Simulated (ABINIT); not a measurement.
# Te2Pt (Moncheite) (P-3m1) in ABINIT: settings compared, part 2 of 3

ABINIT 10.8.3 (patched build). Earlier steps stand in the parts before.

### 3 Equation of state, LDA

run.abi reads:

```
# Datasets: one volume each
ndtset 7
getwfk -1
scalecart1 3*0.9795861087
scalecart2 3*0.9864848297
scalecart3 3*0.9932883884
scalecart4 3*1.0000000000
scalecart5 3*1.0066227096
scalecart6 3*1.0131594038
scalecart7 3*1.0196128224

# Pseudopotentials
pp_dirpath "./"
pseudos "Pt.LDA_PW-JTH.xml, Te.LDA_PW-JTH.xml"

# Structure
acell 7.5778017597 7.5778017598 9.8284655742
rprim
     1.0000000000     0.0000000000     0.0000000000
    -0.5000000000     0.8660254038     0.0000000000
     0.0000000000     0.0000000000     1.0000000000
ntypat 2
znucl 78 52
natom 3
typat 1 2 2
xred
     0.0000000000     0.0000000000     0.0000000000
     0.6666666667     0.3333333333     0.7500000000
     0.3333333333     0.6666666667     0.2500000000

# Plane-wave basis
ecut 15.0
pawecutdg 30.0

# k points
kptopt 1
ngkpt 8 8 5
nshiftk 1
shiftk 0.0 0.0 0.0

# Exchange and correlation
ixc 7

# Bands and occupations
nband 15
occopt 3
tsmear 0.05 eV

# SCF cycle
nstep 100
tolvrs 1.0e-9

# Output
iomode 3
prtwf 1
prtden 0
prteig 0
prtebands 0
enunit 2
```

Potentials or basis: JTH PAW LDA v2.0.

The run is started by

```bash
$ abinit run.abi > log 2>&1
```

run.abo:

```text
.Version 10.8.3 of ABINIT
 DATASET    1 : space group P-3 m 1 (#164); Bravais hP (primitive hexag.)
================================================================================
 Values of the parameters that define the memory need for DATASET  1.
     intxc =       0    ionmov =       0      iscf =      17    lmnmax =      18
     lnmax =       6     mgfft =      36  mpssoang =       3    mqgrid =    3001
     natom =       3  nloc_mem =       2    nspden =       1   nspinor =       1
    nsppol =       1      nsym =      12    n1xccc =       1    ntypat =       2
    occopt =       3   xclevel =       1
       mpw =        1295          nfft =       26244          nkpt =          40
 PAW method is used; the additional fine FFT grid is defined by:
   mgfftf=        48    nfftf =     76800
================================================================================
================================================================================
[... 71 lines left out ...]
 DATASET    7 : space group P-3 m 1 (#164); Bravais hP (primitive hexag.)
================================================================================
 Values of the parameters that define the memory need for DATASET  7.
     intxc =       0    ionmov =       0      iscf =      17    lmnmax =      18
     lnmax =       6     mgfft =      36  mpssoang =       3    mqgrid =    3001
     natom =       3  nloc_mem =       2    nspden =       1   nspinor =       1
    nsppol =       1      nsym =      12    n1xccc =       1    ntypat =       2
    occopt =       3   xclevel =       1
       mpw =        1470          nfft =       32400          nkpt =          40
 PAW method is used; the additional fine FFT grid is defined by:
   mgfftf=        50    nfftf =     80000
================================================================================
================================================================================

--------------------------------------------------------------------------------
------------- Echo of variables that govern the present computation ------------
--------------------------------------------------------------------------------
 -outvars: echo values of preprocessed input variables --------
            acell      7.5778017597E+00  7.5778017598E+00  9.8284655742E+00 Bohr
              amu      1.95080000E+02  1.27600000E+02
             ecut      1.50000000E+01 Hartree
           enunit           2
           getwfk          -1
              ixc           7
           jdtset        1    2    3    4    5    6    7
         kptrlatt        8    0    0      0    8    0      0    0    5
          kptrlen1     4.81391417E+01
          kptrlen2     4.84781609E+01
          kptrlen3     4.88125037E+01
          kptrlen4     4.91423279E+01
          kptrlen5     4.94677832E+01
          kptrlen6     4.97890116E+01
          kptrlen7     5.01061476E+01
            natom           3
            nband          15
           ndtset           7
            ngfft1         27      27      36
            ngfft2         30      30      36
            ngfft3         30      30      36
            ngfft4         30      30      36
            ngfft5         30      30      36
            ngfft6         30      30      36
            ngfft7         30      30      36
          ngfftdg1         40      40      48
          ngfftdg2         40      40      48
          ngfftdg3         40      40      50
          ngfftdg4         40      40      50
          ngfftdg5         40      40      50
          ngfftdg6         40      40      50
[... 50 lines left out ...]
                      -1.7756347443E-11  2.3305073068E+00  1.3088611773E+00
           xangst6     0.0000000000E+00  0.0000000000E+00  0.0000000000E+00
                       2.0313846032E+00  1.1728204475E+00  3.9520815417E+00
[... 10 lines left out ...]
            xcart3     0.0000000000E+00  0.0000000000E+00  0.0000000000E+00
                       3.7634712487E+00  2.1728411386E+00  7.3218755480E+00
                      -3.3109506376E-11  4.3456822772E+00  2.4406251827E+00
            xcart4     0.0000000000E+00  0.0000000000E+00  0.0000000000E+00
                       3.7889008798E+00  2.1875229430E+00  7.3713491807E+00
                      -3.3334364487E-11  4.3750458860E+00  2.4571163936E+00
            xcart5     0.0000000000E+00  0.0000000000E+00  0.0000000000E+00
                       3.8139936701E+00  2.2020102722E+00  7.4201674856E+00
                      -3.3554633664E-11  4.4040205444E+00  2.4733891619E+00
            xcart6     0.0000000000E+00  0.0000000000E+00  0.0000000000E+00
                       3.8387605565E+00  2.2163094407E+00  7.4683517411E+00
                      -3.3772978442E-11  4.4326188814E+00  2.4894505804E+00
            xcart7     0.0000000000E+00  0.0000000000E+00  0.0000000000E+00
                       3.8632119199E+00  2.2304264420E+00  7.5159221430E+00
                      -3.3987208749E-11  4.4608528839E+00  2.5053073810E+00
             xred      0.0000000000E+00  0.0000000000E+00  0.0000000000E+00
                       6.6666666667E-01  3.3333333333E-01  7.5000000000E-01
                       3.3333333333E-01  6.6666666667E-01  2.5000000000E-01
            znucl       78.00000   52.00000

================================================================================

 chkinp: Checking input parameters for consistency, jdtset=   1.

 chkinp: Checking input parameters for consistency, jdtset=   2.
[... 40 lines left out ...]
 getcut: wavevector=  0.0000  0.0000  0.0000  ngfft=  40  40  48
         ecut(hartree)=     30.000   => boxcut(ratio)=   2.02203

--- Pseudopotential description ------------------------------------------------
- pspini: atom type   1  psp file is ./Pt.LDA_PW-JTH.xml
 Pseudopotential format is: paw10
 basis_size (lnmax)=  6 (lmn_size= 18), orbitals=   0   0   1   1   2   2
 Spheres core radius: rc_sph= 2.51621648
 Shapefunction is SIN type: shapef(r)=[sin(pi*r/rshp)/(pi*r/rshp)]**2
 Radius for shape functions =  2.25451594
 Compensation charge density is not taken into account in XC energy/potential

- pspini: atom type   2  psp file is ./Te.LDA_PW-JTH.xml
 Pseudopotential format is: paw10
 basis_size (lnmax)=  4 (lmn_size=  8), orbitals=   0   0   1   1
 Spheres core radius: rc_sph= 2.31107438
 Shapefunction is SIN type: shapef(r)=[sin(pi*r/rshp)/(pi*r/rshp)]**2
 Radius for shape functions =  2.10488624
 Compensation charge density is not taken into account in XC energy/potential

   5.47283746E+03                                ecore*ucvol(ha*bohr**3)
--------------------------------------------------------------------------------

[... 1390 lines left out ...]
-Cartesian components of stress tensor (GPa)         [Pressure= -3.3410E+00 GPa]
- sigma(1 1)=  3.73713364E+00  sigma(3 2)=  0.00000000E+00
- sigma(2 2)=  3.73713360E+00  sigma(3 1)=  0.00000000E+00
- sigma(3 3)=  2.54887918E+00  sigma(2 1)=  4.59879508E-09

== END DATASET(S) ==============================================================
================================================================================

 -outvars: echo values of variables after computation  --------
            acell      7.5778017597E+00  7.5778017598E+00  9.8284655742E+00 Bohr
           etotal1    -4.4079912316E+01
           etotal2    -4.4083448857E+01
           etotal3    -4.4085902321E+01
           etotal4    -4.4087398948E+01
           etotal5    -4.4088040103E+01
           etotal6    -4.4087925446E+01
           etotal7    -4.4087139510E+01
            fcart1    -0.0000000000E+00 -0.0000000000E+00 -0.0000000000E+00
                      -0.0000000000E+00 -0.0000000000E+00 -3.2434418476E-02
                      -0.0000000000E+00 -0.0000000000E+00  3.2434418476E-02
            fcart2     3.8421490487E-28  2.9273461231E-39  1.1564823173E-18
                      -4.8026863109E-28 -1.6636993407E-28 -2.6212163454E-02
                       9.6053726218E-29  1.6636993406E-28  2.6212163454E-02
            fcart3     1.9079160666E-28  1.1015358546E-28 -0.0000000000E+00
                      -9.5395803331E-29 -5.5076792732E-29 -2.0519984564E-02
                      -9.5395803331E-29 -5.5076792732E-29  2.0519984564E-02
            fcart4    -9.4755543751E-29 -5.4707138691E-29 -0.0000000000E+00
[... 52 lines left out ...]
           xangst3     0.0000000000E+00  0.0000000000E+00  0.0000000000E+00
                       1.9915432174E+00  1.1498180127E+00  3.8745696784E+00
                      -1.7520796227E-11  2.2996360254E+00  1.2915232261E+00
           xangst4     0.0000000000E+00  0.0000000000E+00  0.0000000000E+00
                       2.0049999986E+00  1.1575872890E+00  3.9007499974E+00
                      -1.7639786015E-11  2.3151745779E+00  1.3002499991E+00
           xangst5     0.0000000000E+00  0.0000000000E+00  0.0000000000E+00
                       2.0182785314E+00  1.1652536534E+00  3.9265835318E+00
                      -1.7756347443E-11  2.3305073068E+00  1.3088611773E+00
           xangst6     0.0000000000E+00  0.0000000000E+00  0.0000000000E+00
                       2.0313846032E+00  1.1728204475E+00  3.9520815417E+00
                      -1.7871890524E-11  2.3456408951E+00  1.3173605139E+00
           xangst7     0.0000000000E+00  0.0000000000E+00  0.0000000000E+00
                       2.0443237075E+00  1.1802908429E+00  3.9772547143E+00
                      -1.7985256320E-11  2.3605816858E+00  1.3257515714E+00
             xred      0.0000000000E+00  0.0000000000E+00  0.0000000000E+00
                       6.6666666667E-01  3.3333333333E-01  7.5000000000E-01
                       3.3333333333E-01  6.6666666667E-01  2.5000000000E-01
 Calculation completed.
```

Run time: 4.1 min. Hardware: 1 thread of Arm Neoverse V1, shared host; peak memory 0.14 GiB.

What came out:

```yaml
Equilibrium_volume: "24.79 Å³/atom (rough: see the caveat)"
Bulk_modulus_at_fixed_shape_and_positions: 112 GPa (rough)
```

Energy against volume, from the lowest point:
| volume (Å³/atom) | energy (meV/atom) |
| --- | --- |
| 22.694 | 73.72 |
| 23.177 | 41.64 |
| 23.660 | 19.39 |
| 24.143 | 5.82 |
| 24.626 | 0.00 |
| 25.108 | 1.04 |
| 25.591 | 8.17 |

Caveat: the cutoff is too short for stress, so the log's stress isn't used; pressures at fixed basis lie under the slope of the energies; the cell was scaled at fixed shape and fractional positions, which overstates the stiffness of a crystal with free parameters, most of all of layers and chains; the fit is rough or its minimum lies at the end of the range.

### 4 Band structure, HCTH407

run.abi reads:

```
ndtset 2

pp_dirpath "./"
pseudos "Pt.GGA_PBE-JTH.xml, Te.GGA_PBE-JTH.xml"

acell 3*1.0 Angstrom
rprim
     4.0100000000     0.0000000000     0.0000000000
    -2.0050000000     3.4727618692     0.0000000000
     0.0000000000     0.0000000000     5.2010000000
ntypat 2
znucl 78 52
natom 3
typat 1 2 2
xcart
     0.0000000000     0.0000000000     0.0000000000
     2.0050000002     1.1575872896     3.9007500000
    -0.0000000002     2.3151745796     1.3002500000 Angstrom

ecut 435.382180 eV
pawecutdg 32.0

ixc 27

occopt 3
tsmear 0.05 eV

nstep 100

iomode 3
prtwf 0
prteig 0
prtebands 0
enunit 1
prtden1 1
prtvha1 1
prtvclmb1 1
prtpot1 1

kptopt1 1
ngkpt1 8 8 5
nshiftk1 1
shiftk1 0.0 0.0 0.0
nband1 15
tolvrs1 1.0e-9

iscf2 -2
getden2 1
nband2 21
nbdbuf2 4
tolwfr2 1.0e-11
kptopt2 -7
ndivsm2 5
prteig2 1
prtvol2 -3
kptbounds2
     0.0000000000     0.0000000000     0.0000000000
     0.5000000000     0.0000000000     0.0000000000
     0.3333333333     0.3333333333     0.0000000000
     0.0000000000     0.0000000000     0.0000000000
     0.0000000000     0.0000000000     0.5000000000
     0.5000000000     0.0000000000     0.5000000000
     0.3333333333     0.3333333333     0.5000000000
     0.0000000000     0.0000000000     0.5000000000
```

Potentials or basis: JTH PAW PBE v2.0.

The run is started by

```bash
$ abinit run.abi > log 2>&1
```

run.abo:

```text
.Version 10.8.3 of ABINIT
 DATASET    1 : space group P-3 m 1 (#164); Bravais hP (primitive hexag.)
================================================================================
 Values of the parameters that define the memory need for DATASET  1.
     intxc =       0    ionmov =       0      iscf =       7    lmnmax =      18
     lnmax =       6     mgfft =      36  mpssoang =       3    mqgrid =    3001
     natom =       3  nloc_mem =       2    nspden =       1   nspinor =       1
    nsppol =       1      nsym =      12    n1xccc =       1    ntypat =       2
    occopt =       3   xclevel =       2
       mpw =        1506          nfft =       32400          nkpt =          40
 PAW method is used; the additional fine FFT grid is defined by:
   mgfftf=        54    nfftf =     86400
================================================================================
================================================================================

 DATASET    2 : space group P-3 m 1 (#164); Bravais hP (primitive hexag.)
================================================================================
 Values of the parameters that define the memory need for DATASET  2.
     intxc =       0    ionmov =       0      iscf =      -2    lmnmax =      18
     lnmax =       6     mgfft =      36  mpssoang =       3    mqgrid =    3001
     natom =       3  nloc_mem =       2    nspden =       1   nspinor =       1
    nsppol =       1      nsym =      12    n1xccc =       1    ntypat =       2
    occopt =       3   xclevel =       2
       mpw =        1515          nfft =       32400          nkpt =          55
[... 1038 lines left out ...]
 -17.33049  -16.27807  -10.05626   -9.84304   -8.67310   -8.09308   -8.06771   -6.46633
  -5.79666   -5.01741   -4.21746   -2.73909   -2.26741    0.73733    1.08284    2.46860
   3.01749    3.29051    4.71497    5.22502    6.34841
 kpt#  54, nband= 21, wtk=  1.00000, kpt=  0.0333  0.0333  0.5000 (reduced coord)
 -17.43636  -16.30777   -9.95671   -9.89731   -8.68858   -7.99916   -7.99012   -6.02917
  -5.86379   -5.06345   -4.59983   -2.03347   -1.85946    0.83151    1.09367    1.73901
   2.54042    3.80880    4.32187    4.57821    5.38477
 kpt#  55, nband= 21, wtk=  1.00000, kpt=  0.0000  0.0000  0.5000 (reduced coord)
 -17.47227  -16.31807   -9.91670   -9.91670   -8.69893   -7.96523   -7.96523   -6.12415
  -5.32957   -5.07279   -5.07279   -1.68993   -1.68993    0.64280    1.48393    1.48393
   2.12205    3.99574    4.51681    4.51681    4.53099

== END DATASET(S) ==============================================================
================================================================================

 -outvars: echo values of variables after computation  --------
            acell      1.8897261259E+00  1.8897261259E+00  1.8897261259E+00 Bohr
           etotal1    -4.4044078511E+01
            fcart1    -0.0000000000E+00 -6.8383923317E-30 -0.0000000000E+00
                      -1.7766664441E-29 -3.7611157824E-29 -1.2739440040E-02
                       1.7766664441E-29  4.4449550156E-29  1.2739440040E-02
            rprim      4.0100000000E+00  0.0000000000E+00  0.0000000000E+00
                      -2.0050000000E+00  3.4727618692E+00  0.0000000000E+00
                       0.0000000000E+00  0.0000000000E+00  5.2010000000E+00
           strten1    -3.2162772321E-04 -3.2162772353E-04 -3.0887627266E-04
                       0.0000000000E+00  0.0000000000E+00  0.0000000000E+00
           xangst      0.0000000000E+00  0.0000000000E+00  0.0000000000E+00
                       2.0050000000E+00  1.1575872897E+00  3.9007500000E+00
                       8.2468020722E-17  2.3151745795E+00  1.3002500000E+00
             xred      0.0000000000E+00  0.0000000000E+00  0.0000000000E+00
                       6.6666666667E-01  3.3333333333E-01  7.5000000000E-01
                       3.3333333333E-01  6.6666666667E-01  2.5000000000E-01
 Calculation completed.
```

It took 2.1 min on 1 thread of Arm Neoverse V1, shared host; peak memory 0.14 GiB.

Results:

```
Free energy                                           : -1198.5004 eV
Pressure                                              : 9.3 GPa
Largest force                                         : 0.655 eV/Å
Band gap on the k mesh                                : none (metal or under the smearing width)
Valence electrons inside the program's atomic spheres : Pt 8.85; Te 3.19
```

Forces on the atoms (eV/Å):
```
Pt   0.000  0.000  0.000
Te   0.000  0.000 -0.655
Te   0.000  0.000  0.655
```

Stress tensor (GPa, compression positive):
```
9.46 0.00 0.00
0.00 9.46 0.00
0.00 0.00 9.09
```

Levels at the corners of the path, in eV from the Fermi level:
```
point  band 9  band 10  band 11  band 12  band 13  band 14
    Γ   -0.73    -0.73     1.00     1.00     1.22     3.07
    M   -3.61    -3.47    -3.07     0.17     2.40     3.82
    K   -2.24    -2.14    -2.14    -0.23    -0.23     2.99
    Γ   -0.73    -0.73     1.00     1.00     1.22     3.07
    A   -1.55    -1.30    -1.30     2.09     2.09     4.42
    L   -3.50    -2.78    -0.89     0.50     1.27     4.31
    H   -3.85    -2.94    -2.94     2.27     2.27     5.91
    A   -1.55    -1.30    -1.30     2.09     2.09     4.42
```

Caveat: the PAW data sets were made with another functional, which shifts forces and pressure a little; spin-orbit coupling is left out, which moves the levels of the heavy elements.

[end of part 2 of 3]
